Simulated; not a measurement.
Crystal: NbRu.

```
Ru Nb
1.0
     3.00000    0.00000    0.00000
     0.00000    3.00000    0.00000
     0.00000    0.00000    3.38000
Ru Nb
1 1
Direct
  0.50000 0.50000 0.50000
  0.00000 0.00000 0.00000
```

Base run:

```yaml
Program: an electronic-structure code
Functional: LDA
Potentials_or_basis: built-in PAW
Cutoff: "420 eV (not typed: the program's choice for these potentials)"
k_mesh: 7 × 7 × 6
Occupations: fermi-dirac, width 0.05 eV
Spin: spin-orbit coupling, no magnetisation
```

Its results: band gap on the k mesh none (metal or under the smearing width); pressure -0.3 GPa.

Problem. After a change of settings the same cell gave: band gap on the k mesh none (metal or under the smearing width); pressure 13.1 GPa. Which change was it?
A. functional from LDA to PBEsol
B. k mesh from 7 × 7 × 6 to 9 × 9 × 8; spin from spin-orbit coupling, no magnetisation to no spin polarisation; potential files from those of the base run to others of the same set
C. functional from LDA to PBE

Solution. C.

PBE binds less tightly than LDA, so the same cell stands under more pressure.

Caveats: the PAW data sets come from PBE, with cores solved anew for the run's functional, which leaves a small shift of forces and pressure (some runs).

Wall times with 2 atoms in the input: LDA band structure, 4.9 s; PBE band structure with spin-orbit coupling, 19 s; LDA band structure with spin-orbit coupling, 20 s; PBEsol band structure with spin-orbit coupling, 28 s. They ran on 2 threads of Intel Xeon at 2.5 GHz (Skylake/Cascade Lake). This isn't a like-for-like benchmark. The hosts were shared with other jobs. The program was a development build.
